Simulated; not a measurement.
# ZnSe (F-43m): the equilibrium volume

At what volume is ZnSe (F-43m) free of pressure?

Computed with an electronic-structure code (DFT PBE, scalar-relativistic, plane waves, PAW, unless a step's input says otherwise).

## Step 1: The starting structure

It takes space group F-43m (No. 216, cubic). Conventional cell: a = 5.686 Å, b = 5.686 Å, c = 5.686 Å, α = 90.00°, β = 90.00°, γ = 90.00°. Around Zn (site symmetry -43m) lie 4 Se at 2.46 Å. Se (site symmetry -43m) is surrounded by 4 Zn at 2.46 Å.

As a file:

```cif
data_structure
_symmetry_space_group_name_H-M 'P 1'
_symmetry_Int_Tables_number 1
_cell_length_a 4.0209
_cell_length_b 4.0209
_cell_length_c 4.0209
_cell_angle_alpha 60.000
_cell_angle_beta 60.000
_cell_angle_gamma 60.000
_cell_volume 45.97
loop_
_atom_site_label
_atom_site_type_symbol
_atom_site_fract_x
_atom_site_fract_y
_atom_site_fract_z
_atom_site_occupancy
Zn1 Zn 0.00000 0.00000 0.00000 1
Se1 Se 0.75000 0.75000 0.75000 1
```

## Step 2: The first run

input.yaml

```yaml
crystal:
  lattice:
    - [0.0, 2.8432146871, 2.8432146871]
    - [2.8432146871, 0.0, 2.8432146871]
    - [2.8432146871, 2.8432146871, 0.0]
  atoms:
    - { symbol: Zn, position: [0.0, 0.0, 0.0] }
    - { symbol: Se, position: [0.75, 0.75, 0.75] }
basis:
  ecutwfc: 420
  ecutrho_ratio: 4
kpoints:
  mp_grid: { grid: [10, 10, 10] }
hamiltonian:
  xc: pbe
scf:
  occupations: { method: gaussian, width: 0.05 }
output:
  forces: true
  stress: true
  eigenvalues: true
```

Started as:

```bash
> dft run input.yaml --threads 8 --pin off --max-ram 15360MiB --backend cpu --events-out ev --progress --plain --runs-dir out
```

The runs that follow: A step to a new volume; A step to a new volume.

Before running it: what results should come out? Wanted: volume; pressure; conventional cell; gap on the mesh.

The runs gave:

| quantity | value |
| --- | --- |
| volume | 23.552 Å³/atom |
| pressure | 0.00 GPa |
| conventional cell | a = 5.733 Å, b = 5.733 Å, c = 5.733 Å, α = 90.00°, β = 90.00°, γ = 90.00° |
| gap on the mesh | 1.15 eV |

From the first run shown, the volume went from 22.98 to 23.55 Å³/atom (+2.5 %) in 3 runs, where the pressure is zero within 0.01 GPa.

The gaps are Kohn-Sham values of a semilocal functional, not quasiparticle or optical gaps. Such gaps usually fall short of the measured ones.

Timing: 3 timed runs behind this (PBE single point; inputs of 2 atoms) needed 1.5 to 1.6 s of wall time each, on 8 threads of Intel Xeon at 2.5 GHz (Skylake/Cascade Lake). The hosts were shared, so the times are rough. The program was a development build.
